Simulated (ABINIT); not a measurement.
Crystal: TiAs.

```
CELL_PARAMETERS angstrom
3.68019 0.00000 0.00000
-1.84009 3.18714 0.00000
0.00000 0.00000 6.02367
ATOMIC_POSITIONS crystal
As 0.33333 0.66667 0.25000
As 0.66667 0.33333 0.75000
Ti 0.00000 0.00000 0.00000
Ti 0.00000 0.00000 0.50000
```

The cell is a database's computed one.

- Program: ABINIT 10.8.3 (patched build)
- Task: relaxation of cell and atoms
- Functional: PBE
- Dispersion: D3
- Potentials or basis: JTH PAW PBE v2.0
- Cutoff: 408 eV
- k mesh: 5 × 5 × 3
- Occupations: fermi-dirac, width 0.05 eV
- Spin: no spin polarisation

At the start: pressure -2.6 GPa; volume 17.66 Å³/atom.

Task: Where does the relaxation end?

Result: Over 3 steps the energy falls by 3.4 meV/atom and the volume is 17.27 Å³/atom (-2.2 %); space group P6_3/mmc (No. 194, to 0.05 Å).

Step by step:
```csv
step,energy change (eV),largest force (eV/Å),pressure (GPa),volume (Å³)
1,0.0000,0.0000,-2.61,70.65
2,-0.0035,0.0000,-2.26,70.44
3,-0.0135,0.0000,0.07,69.07
```

Final structure:
```cif
data_structure
_symmetry_space_group_name_H-M 'P 1'
_symmetry_Int_Tables_number 1
_cell_length_a 3.6546
_cell_length_b 3.6546
_cell_length_c 5.9713
_cell_angle_alpha 90.000
_cell_angle_beta 90.000
_cell_angle_gamma 120.000
_cell_volume 69.07
loop_
_atom_site_label
_atom_site_type_symbol
_atom_site_fract_x
_atom_site_fract_y
_atom_site_fract_z
_atom_site_occupancy
As1 As 0.33333 0.66667 0.25000 1
As2 As 0.66667 0.33333 0.75000 1
Ti1 Ti 0.00000 0.00000 0.00000 1
Ti2 Ti 0.00000 0.00000 0.50000 1
```

Caveat: the k mesh is coarse (spacing up to 0.39 Å⁻¹), so the values aren't converged; the log and the count of SCF iterations are those of the last ABINIT call alone; pairwise dispersion overbinds metals, which lowers pressure and volume.

Run time: the PBE+D3 cell relaxation behind this (4 atoms in its input) needed 80 s of wall time on one thread of Arm Neoverse V1. The host was shared with other jobs, which can slow a run.
